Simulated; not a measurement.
# Zn: a line through an energy map

How does the energy of Zn (Fm-3m, No. 225; 1 atom in the cell) vary with normal strain along z, at engineering shear strain xy = −4.7 %?

Method: DFT PBE, scalar-relativistic, plane waves, PAW.

1 further run of the same task is left out (set aside as unsound or not needed).

### Step 1. The system as given

It takes space group Fm-3m (No. 225, cubic). The conventional cell has a = 3.929 Å, b = 3.929 Å, c = 3.929 Å, α = 90.00°, β = 90.00°, γ = 90.00°. Around Zn (site symmetry m-3m) lie 12 Zn at 2.78 Å.

As a file:

```
CELL_PARAMETERS angstrom
0.00000 1.96434 1.96434
1.96434 0.00000 1.96434
1.96434 1.96434 0.00000
ATOMIC_POSITIONS crystal
Zn 0.00000 0.00000 0.00000
```

It goes back to an entry of the Materials Project, which need not be the stable form.

It is the result of an earlier relaxation at this level (volume 15.16 Å³/atom; gap on the mesh: none (metal)).

### Step 2. What is varied

The energy is mapped over two homogeneous strains (x along [1 0 0], y along [0 1 0], z along [0 0 1] of the conventional cell).

- engineering shear strain xy: 7 values from −14.0 to 14.0 %
- normal strain along z: 7 values from −7.00 to 7.00 %

Nothing else is relaxed (symmetry fixes all fractional coordinates). Energies count from the relaxed crystal. Points are written as (first, second).

### Step 3. The run at (−4.7 %, −7.00 %)

File input.yaml:

```yaml
crystal:
  lattice:
    - [-0.0458673236, 1.9643393415, 1.8268355876]
    - [1.9643393415, -0.0458673236, 1.8268355876]
    - [1.9184720179, 1.9184720179, 0.0]
  atoms:
    - { symbol: Zn, position: [0.0, 0.0, 0.0] }
basis:
  ecutwfc: 520.0
kpoints:
  mp_grid: { grid: [20, 20, 20] }
hamiltonian:
  xc: pbe
scf:
  occupations: { method: gaussian, width: 0.15 }
output:
  forces: true
  stress: true
  eigenvalues: true
```

The run is started by

```sh
dft run input.yaml --threads 1 --pin off --max-ram 2048MiB --backend cpu --events-out ev --progress --plain --runs-dir out
```

Standard output, cut to the lines that bear on the results:

```text
Warning: RAYON_NUM_THREADS=1 ignored (pool sized by the plan → 1); use --threads N
[...]
Pseudopotentials: kind: paw
Pseudopotential: Zn, paw, valence charge 12, recommended cutoff 420 eV (normal), Zn.paw
Functional definition: PBE
[...]
Crystal: 1 atoms, lattice volume = 14.090 Å³
Basis set: ecut = 520 eV, 363 PW (Γ), exchange–correlation on 40×40×48 points (8 copies of the dense FFT grid, shifted against one another)
Bands: 10, of which v1, the nominal top of the filled ones, is band 6 counted from 1 (5 counted from 0)
Symmetry: 8 space group operations
Space group: Immm (ITA 71), of the structure as read, at distance tolerance 2.4e-5 Å
k-points: 1166 of 8000
[...]
SCF iter   1: F=—  HF=-3318.985157 eV  |F-HF|=—  |Δ(HF+E_count)|=         —  Δρ=1.76e-3  dr2=2.48e-4  ethr=1.77e-3  ⟨swp⟩=5.0  Hψ=80266  notcnv=0
[...]
SCF iter   6: F=-3318.985188 eV  HF=-3318.985188 eV  |F-HF|=1.14e-8  |Δ(HF+E_count)|=   4.52e-8  Δρ=1.38e-5  dr2=1.48e-8  ethr=8.33e-10  ⟨swp⟩=5.9  Hψ=58572  notcnv=0
[...]
SCF converged after 6 iterations
Free energy (F): -3318.985188 eV
[...]
E sigma→0 (E₀):  -3318.983562 eV
Entropy (-TS):   -0.003252 eV (-3.252 meV/atom)
Fermi energy:    12.229264 eV
[...]
--- Forces (eV/Å), atoms counted from 1 ---
  atom   1  Zn    -0.00000000     0.00000000     0.00000000
[...]
--- Stress (GPa, compression-positive) ---
        5.279020      -0.823468      -0.000000
       -0.823468       5.279020      -0.000000
       -0.000000      -0.000000       8.560263
  P = ⅓ Tr σ = 6.3728 GPa (63.728 kbar)
--- Band table (eV; the first three rows and the last of 1166) ---
  k-point 0: bands = ["1.2272", "4.2620", "4.3965", "4.5107", "4.7341", "4.9150", "30.4810", "30.5816", "32.2076", "32.5266"]
[...]
```

Run time: 11 s. Hardware: 1 thread of Arm Neoverse V2, shared host; peak memory 0.5 GiB.

On the map this point reads 27.0 meV/atom.

### Step 4. Point (−4.7 %, −4.67 %)

Edit input.yaml of step 3 so:

```diff
@@ -2,4 +2,4 @@
   lattice:
-    - [-0.0458673236, 1.9643393415, 1.8268355876]
-    - [1.9643393415, -0.0458673236, 1.8268355876]
+    - [-0.0458673236, 1.9643393415, 1.8726046943]
+    - [1.9643393415, -0.0458673236, 1.8726046943]
     - [1.9184720179, 1.9184720179, 0.0]
```

The run is started by

```sh
dft run input.yaml --threads 1 --pin off --max-ram 2048MiB --backend cpu --events-out ev --progress --plain --runs-dir out
```

Standard output, cut to the lines that bear on the results:

```text
Warning: RAYON_NUM_THREADS=1 ignored (pool sized by the plan → 1); use --threads N
[...]
[... 3 set-up lines as earlier in the session ...]
[...]
Crystal: 1 atoms, lattice volume = 14.443 Å³
Basis set: ecut = 520 eV, 371 PW (Γ), exchange–correlation on 48×48×48 points (8 copies of the dense FFT grid, shifted against one another)
Bands: 10, of which v1, the nominal top of the filled ones, is band 6 counted from 1 (5 counted from 0)
[... 2 set-up lines as earlier in the session ...]
k-points: 1166 of 8000
[...]
SCF iter   1: F=—  HF=-3319.000538 eV  |F-HF|=—  |Δ(HF+E_count)|=         —  Δρ=1.99e-3  dr2=3.50e-4  ethr=1.77e-3  ⟨swp⟩=5.0  Hψ=79814  notcnv=0
[...]
SCF iter   6: F=-3319.000424 eV  HF=-3319.000424 eV  |F-HF|=2.59e-9  |Δ(HF+E_count)|=   4.91e-9  Δρ=5.20e-6  dr2=2.23e-9  ethr=6.67e-11  ⟨swp⟩=2.5  Hψ=41299  notcnv=0
[...]
SCF converged after 6 iterations
Free energy (F): -3319.000424 eV
[...]
E sigma→0 (E₀):  -3318.998776 eV
Entropy (-TS):   -0.003295 eV (-3.295 meV/atom)
Fermi energy:    11.807644 eV
[...]
--- Forces (eV/Å), atoms counted from 1 ---
  atom   1  Zn     0.00000000     0.00000000     0.00000000
[...]
--- Stress (GPa, compression-positive) ---
        3.300982      -0.580303       0.000000
       -0.580303       3.300982       0.000000
        0.000000       0.000000       5.355337
  P = ⅓ Tr σ = 3.9858 GPa (39.858 kbar)
--- Band table (eV; the first three rows and the last of 1166) ---
  k-point 0: bands = ["1.0385", "3.9597", "4.0900", "4.1371", "4.4263", "4.5433", "29.7895", "29.7942", "31.5312", "31.7287"]
[...]
```

It took 11 s on 1 thread of Arm Neoverse V2, shared host; peak memory 0.5 GiB.

On the map this point reads 11.8 meV/atom.

### Step 5. Grid point (−4.7 %, −2.33 %)

Edit input.yaml of step 4 so:

```diff
@@ -2,4 +2,4 @@
   lattice:
-    - [-0.0458673236, 1.9643393415, 1.8726046943]
-    - [1.9643393415, -0.0458673236, 1.8726046943]
+    - [-0.0458673236, 1.9643393415, 1.9185702348]
+    - [1.9643393415, -0.0458673236, 1.9185702348]
     - [1.9184720179, 1.9184720179, 0.0]
```

The run is started by

```sh
dft run input.yaml --threads 1 --pin off --max-ram 2048MiB --backend cpu --events-out ev --progress --plain --runs-dir out
```

Standard output, cut to the lines that bear on the results:

```text
[...]
SCF converged after 6 iterations
Free energy (F): -3319.009083 eV
[...]
E sigma→0 (E₀):  -3319.007506 eV
Entropy (-TS):   -0.003155 eV (-3.155 meV/atom)
Fermi energy:    11.407489 eV
[...]
--- Forces (eV/Å), atoms counted from 1 ---
  atom   1  Zn    -0.00000000     0.00000000     0.00000000
[...]
--- Stress (GPa, compression-positive) ---
        1.584271      -0.295525       0.000000
       -0.295525       1.584271       0.000000
        0.000000       0.000000       2.461466
  P = ⅓ Tr σ = 1.8767 GPa (18.767 kbar)
--- Band table (eV; the first three rows and the last of 1166) ---
  k-point 0: bands = ["0.8589", "3.6698", "3.7788", "3.7960", "4.1270", "4.1843", "29.0364", "29.1518", "30.9084", "30.9699"]
[...]
```

Run time: 12 s. Hardware: 1 thread of Arm Neoverse V2, shared host; peak memory 0.5 GiB.

Energy on the map's scale: 3.1 meV/atom.

### Step 6. The run at (−4.7 %, 0.00 %)

Edit input.yaml of step 5 so:

```diff
@@ -2,4 +2,4 @@
   lattice:
-    - [-0.0458673236, 1.9643393415, 1.9185702348]
-    - [1.9643393415, -0.0458673236, 1.9185702348]
+    - [-0.0458673236, 1.9643393415, 1.9643393415]
+    - [1.9643393415, -0.0458673236, 1.9643393415]
     - [1.9184720179, 1.9184720179, 0.0]
```

The run is started by

```sh
dft run input.yaml --threads 1 --pin off --max-ram 2048MiB --backend cpu --events-out ev --progress --plain --runs-dir out
```

Standard output, cut to the lines that bear on the results:

```text
[...]
SCF converged after 6 iterations
Free energy (F): -3319.011368 eV
[...]
E sigma→0 (E₀):  -3319.009708 eV
Entropy (-TS):   -0.003321 eV (-3.321 meV/atom)
Fermi energy:    11.046212 eV
[...]
--- Forces (eV/Å), atoms counted from 1 ---
  atom   1  Zn     0.00000000     0.00000000     0.00000000
[...]
--- Stress (GPa, compression-positive) ---
        0.336044       0.002397      -0.000000
        0.002397       0.336044       0.000000
       -0.000000       0.000000      -0.353154
  P = ⅓ Tr σ = 0.1063 GPa (1.063 kbar)
--- Band table (eV; the first three rows and the last of 1166) ---
  k-point 0: bands = ["0.6895", "3.3944", "3.4394", "3.5167", "3.8403", "3.8416", "28.3263", "28.5544", "30.2546", "30.3377"]
[...]
```

Run time: 11 s. Hardware: 1 thread of Arm Neoverse V2, shared host; peak memory 0.52 GiB.

On the map this point reads 0.9 meV/atom.

### Step 7. The run at (−4.7 %, 2.33 %)

Edit input.yaml of step 6 so:

```diff
@@ -2,4 +2,4 @@
   lattice:
-    - [-0.0458673236, 1.9643393415, 1.9643393415]
-    - [1.9643393415, -0.0458673236, 1.9643393415]
+    - [-0.0458673236, 1.9643393415, 2.0101084482]
+    - [1.9643393415, -0.0458673236, 2.0101084482]
     - [1.9184720179, 1.9184720179, 0.0]
```

The run is started by

```sh
dft run input.yaml --threads 1 --pin off --max-ram 2048MiB --backend cpu --events-out ev --progress --plain --runs-dir out
```

Standard output, cut to the lines that bear on the results:

```text
[...]
SCF converged after 6 iterations
Free energy (F): -3319.007757 eV
[...]
E sigma→0 (E₀):  -3319.005848 eV
Entropy (-TS):   -0.003817 eV (-3.817 meV/atom)
Fermi energy:    10.706630 eV
[...]
--- Forces (eV/Å), atoms counted from 1 ---
  atom   1  Zn    -0.00000000     0.00000000     0.00000000
[...]
--- Stress (GPa, compression-positive) ---
       -0.644640       0.149655       0.000000
        0.149655      -0.644640       0.000000
        0.000000       0.000000      -2.837172
  P = ⅓ Tr σ = -1.3755 GPa (-13.755 kbar)
--- Band table (eV; the first three rows and the last of 1166) ---
  k-point 0: bands = ["0.5287", "3.1157", "3.1310", "3.2493", "3.5129", "3.5637", "27.6535", "27.9940", "29.5770", "29.8100"]
[...]
```

It took 12 s on 1 thread of Arm Neoverse V2, shared host; peak memory 0.53 GiB.

Energy on the map's scale: 4.5 meV/atom.

### Step 8. The same system, input altered

Edit input.yaml of step 7 so:

```diff
@@ -13,7 +13,12 @@
   xc: pbe
+  pseudopotentials: { kind: nc }
 scf:
   occupations: { method: gaussian, width: 0.15 }
+  max_iter: 60
 output:
   forces: true
+  eigenvalues: true
   stress: true
-  eigenvalues: true
+magnetization:
+  spin_polarized: true
+  spin_orbit: true
```

The run is started by

```sh
dft run input.yaml --threads 1 --pin off --max-ram 2048MiB --backend cpu --events-out ev --progress --plain --runs-dir out
```

Standard output:

```text
Error: 2 input errors — fix all and re-run
  1. inconsistent input (magnetization.spin_orbit, magnetization.noncollinear): true requires noncollinear: true — spin–orbit coupling acts on 2-spinor wavefunctions; set both flags
  2. inconsistent input (magnetization.spin_orbit, hamiltonian.pseudopotentials.kind): true requires a fully-relativistic hamiltonian.pseudopotentials.kind (nc_fr or paw_fr), or kind: all_electron without datasets and paw, which then solves Dirac's equation on LAPW. paw_fr resolves this project's PAW files (source: dft) by j as it reads them
```

Wall time 0.02 s (1 thread of Arm Neoverse V2, shared host); peak memory 0.031 GiB.

### Step 9. What went wrong

The run ended at the input check. It says: «2 input errors — fix all and re-run 1. inconsistent input (magnetization.spin_orbit, magnetization.noncollinear): true requires noncollinear: true — spin–orbit coupling acts on 2-spinor wavefunctions; set both flags»

Look at the input: magnetization.spin_orbit is true. The potentials chosen hold no spin-orbit term, or the run isn't non-collinear.

What to do: delete magnetization.spin_orbit (the default then holds).

### Step 10. Grid point (−4.7 %, 4.67 %)

Edit input.yaml of step 7 so:

```diff
@@ -2,4 +2,4 @@
   lattice:
-    - [-0.0458673236, 1.9643393415, 2.0101084482]
-    - [1.9643393415, -0.0458673236, 2.0101084482]
+    - [-0.0458673236, 1.9643393415, 2.0560739887]
+    - [1.9643393415, -0.0458673236, 2.0560739887]
     - [1.9184720179, 1.9184720179, 0.0]
```

The run is started by

```sh
dft run input.yaml --threads 1 --pin off --max-ram 2048MiB --backend cpu --events-out ev --progress --plain --runs-dir out
```

Standard output, cut to the lines that bear on the results:

```text
Warning: RAYON_NUM_THREADS=1 ignored (pool sized by the plan → 1); use --threads N
[...]
[... 3 set-up lines as earlier in the session ...]
[...]
Crystal: 1 atoms, lattice volume = 15.859 Å³
Basis set: ecut = 520 eV, 415 PW (Γ), exchange–correlation on 48×48×48 points (8 copies of the dense FFT grid, shifted against one another)
Bands: 10, of which v1, the nominal top of the filled ones, is band 6 counted from 1 (5 counted from 0)
[... 1 set-up line as earlier in the session ...]
Space group: Immm (ITA 71), of the structure as read, at distance tolerance 2.5e-5 Å
k-points: 1166 of 8000
[...]
SCF iter   1: F=—  HF=-3318.999739 eV  |F-HF|=—  |Δ(HF+E_count)|=         —  Δρ=2.71e-3  dr2=7.60e-4  ethr=1.77e-3  ⟨swp⟩=4.9  Hψ=77779  notcnv=0
[...]
SCF iter   6: F=-3318.999376 eV  HF=-3318.999376 eV  |F-HF|=4.10e-8  |Δ(HF+E_count)|=   3.29e-8  Δρ=2.04e-5  dr2=3.75e-8  ethr=2.56e-10  ⟨swp⟩=2.8  Hψ=41511  notcnv=0
[...]
SCF converged after 6 iterations
Free energy (F): -3318.999376 eV
[...]
E sigma→0 (E₀):  -3318.997199 eV
Entropy (-TS):   -0.004353 eV (-4.353 meV/atom)
Fermi energy:    10.381254 eV
[...]
--- Forces (eV/Å), atoms counted from 1 ---
  atom   1  Zn     0.00000000     0.00000000     0.00000000
[...]
--- Stress (GPa, compression-positive) ---
       -1.613948       0.232028      -0.000000
        0.232028      -1.613948       0.000000
       -0.000000       0.000000      -4.638693
  P = ⅓ Tr σ = -2.6222 GPa (-26.222 kbar)
--- Band table (eV; the first three rows and the last of 1166) ---
  k-point 0: bands = ["0.3753", "2.8046", "2.8775", "2.9921", "3.1968", "3.2949", "27.0126", "27.4630", "28.9317", "29.3178"]
[...]
```

Wall time 11 s (1 thread of Arm Neoverse V2, shared host); peak memory 0.53 GiB.

That is 12.9 meV/atom from the zero.

### Step 11. Grid point (−4.7 %, 7.00 %)

Edit input.yaml of step 10 so:

```diff
@@ -2,4 +2,4 @@
   lattice:
-    - [-0.0458673236, 1.9643393415, 2.0560739887]
-    - [1.9643393415, -0.0458673236, 2.0560739887]
+    - [-0.0458673236, 1.9643393415, 2.1018430954]
+    - [1.9643393415, -0.0458673236, 2.1018430954]
     - [1.9184720179, 1.9184720179, 0.0]
```

The run is started by

```sh
dft run input.yaml --threads 1 --pin off --max-ram 2048MiB --backend cpu --events-out ev --progress --plain --runs-dir out
```

Standard output, cut to the lines that bear on the results:

```text
[...]
SCF converged after 6 iterations
Free energy (F): -3318.987389 eV
[...]
E sigma→0 (E₀):  -3318.985350 eV
Entropy (-TS):   -0.004078 eV (-4.078 meV/atom)
Fermi energy:    10.073263 eV
[...]
--- Forces (eV/Å), atoms counted from 1 ---
  atom   1  Zn     0.00000000     0.00000000    -0.00000000
[...]
--- Stress (GPa, compression-positive) ---
       -2.331919       0.221727      -0.000000
        0.221727      -2.331919       0.000000
       -0.000000       0.000000      -6.258915
  P = ⅓ Tr σ = -3.6409 GPa (-36.409 kbar)
--- Band table (eV; the first three rows and the last of 1166) ---
  k-point 0: bands = ["0.2299", "2.5085", "2.6349", "2.7458", "2.8947", "3.0365", "26.4073", "26.9592", "28.3224", "28.8596"]
[...]
```

It took 11 s on 1 thread of Arm Neoverse V2, shared host; peak memory 0.54 GiB.

Energy on the map's scale: 24.8 meV/atom.

### Step 12. What came out

| normal strain along z (%) | step | energy (meV/atom) | slope (meV/atom per %) | pressure (GPa) |
| --- | --- | --- | --- | --- |
| −7.00 | 3 | 27.0 | −8.1 | 6.4 |
| −4.67 | 4 | 11.8 | −5.1 | 4.0 |
| −2.33 | 5 | 3.1 | −2.3 | 1.9 |
| 0.00 | 6 | 0.9 | 0.3 | 0.1 |
| 2.33 | 7 | 4.5 | 2.7 | −1.4 |
| 4.67 | 10 | 12.9 | 4.4 | −2.6 |
| 7.00 | 11 | 24.8 | 5.9 | −3.6 |

Energies count from the relaxed crystal. Slopes come from the forces (and the stress, where the cell changes), not from differences of energies.

```tsv
run	outcome
step 8, run with pseudopotentials.kind nc, spin_polarized true, spin_orbit true (against step 7)	refused
```

The lowest point of the line is at 0.00 %, 0.9 meV/atom from the zero. Energies and slopes round the minimum, fitted together, put the minimum at −0.303 %, with a curvature of about 1.1 meV/atom per %². Divided by the reference volume, that is a stiffness of about 120 GPa for this pattern of strain. The highest point computed, at −7.00 %, lies 26.2 meV/atom above the lowest. This is one cut through a surface in two coordinates; the map's lowest point lies off it.
